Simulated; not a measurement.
# Li3Hg, relaxation

Run with:

```bash
dft run input.yaml --threads 2 --pin off --max-ram 2560MiB --backend cpu --events-out ev --progress --plain --runs-dir out
```

input.yaml:

```yaml
crystal:
  lattice:
    - [0.0, 3.334231, 3.334231]
    - [3.334231, 0.0, 3.334231]
    - [3.334231, 3.334231, 0.0]
  atoms:
    - { symbol: Li, position: [0.25, 0.25, 0.25] }
    - { symbol: Li, position: [0.75, 0.75, 0.75] }
    - { symbol: Hg, position: [0.0, 0.0, 0.0] }
    - { symbol: Li, position: [0.5, 0.5, 0.5] }
  symmetry: { tolerance: 0.0003 }
kpoints:
  mp_grid: { grid: [9, 9, 9], shift: [0, 0, 0] }
magnetization:
  spin_polarized: false
scf:
  occupations: { method: fermi_dirac }
  lower_state_search: "off"
hamiltonian:
  pseudopotentials: { kind: paw }
  xc: pbe
basis:
  ecutwfc: 420
  fft_grid_basis: typed
relax:
  max_steps: 80
  cell: { p_target: 0.0 }
output:
  forces: true
  stress: true
  eigenvalues: true
  bader: true
  populations: true
  elf: true
  write_potential: true
  volumetric_format: npy
  dos:
    e_range: [-12, 8]
    de: 0.05
    projected: { site_lists: { Hg: [Hg], Li: [Li] } }
  write_density: true
checkpoint:
  read: saved_state
```

Origin of the cell: a database entry, scaled a little.

The smearing width isn't typed, so it takes its default of 0.1 eV.

The saved state is a converged single point of the same cell.

Steps («new basis» is an SCF on plane waves selected anew at the same cell):

```json
{"step": "1", "ΔF (meV/atom)": "0.0", "max force component (eV/Å)": "0.000", "P (GPa)": "-1.27", "volume (Å³)": "74.13", "SCF iterations": "6", "step was": "accepted"}
{"step": "2", "ΔF (meV/atom)": "-4.3", "max force component (eV/Å)": "0.000", "P (GPa)": "-0.11", "volume (Å³)": "70.37", "SCF iterations": "6", "step was": "accepted"}
{"step": "3", "ΔF (meV/atom)": "-4.3", "max force component (eV/Å)": "0.000", "P (GPa)": "0.01", "volume (Å³)": "70.05", "SCF iterations": "5", "step was": "accepted"}
{"step": "4", "ΔF (meV/atom)": "-4.2", "max force component (eV/Å)": "0.000", "P (GPa)": "0.01", "volume (Å³)": "70.05", "SCF iterations": "6", "step was": "new basis"}
```

Step 1, with forces in eV/Å:

```xyz
4
Lattice="0.000 3.334 3.334 3.334 0.000 3.334 3.334 3.334 0.000" Properties=species:S:1:pos:R:3:forces:R:3 pbc="T T T" step=1
Li    1.667    1.667    1.667    0.000    0.000    0.000
Li    5.001    5.001    5.001    0.000    0.000    0.000
Hg    0.000    0.000    0.000    0.000    0.000    0.000
Li    3.334    3.334    3.334    0.000    0.000    0.000
```

Step 2, with forces in eV/Å:

```xyz
4
Lattice="0.000 3.277 3.277 3.277 0.000 3.277 3.277 3.277 0.000" Properties=species:S:1:pos:R:3:forces:R:3 pbc="T T T" step=2
Li    1.638    1.638    1.638    0.000    0.000    0.000
Li    4.915    4.915    4.915    0.000    0.000    0.000
Hg    0.000    0.000    0.000    0.000    0.000    0.000
Li    3.277    3.277    3.277    0.000    0.000    0.000
```

Step 4, with forces in eV/Å:

```xyz
4
Lattice="0.000 3.272 3.272 3.272 0.000 3.272 3.272 3.272 0.000" Properties=species:S:1:pos:R:3:forces:R:3 pbc="T T T" step=4
Li    1.636    1.636    1.636    0.000    0.000    0.000
Li    4.908    4.908    4.908    0.000    0.000    0.000
Hg    0.000    0.000    0.000    0.000    0.000    0.000
Li    3.272    3.272    3.272    0.000    0.000    0.000
```

```
Free energy lowered by  : 4.2 meV/atom
Volume change           : -5.51 %
Final pressure          : 0.01 GPa
Relaxation steps listed : 4
```

Caveats: no moments, though an odd count or open d shells may carry them; no spin-orbit coupling, though heavy elements are present; the relaxation held the start's symmetry, so the end may be a saddle point.

It ran for 24 s of wall time on 2 CPU thread(s) of a shared host, from a saved density.
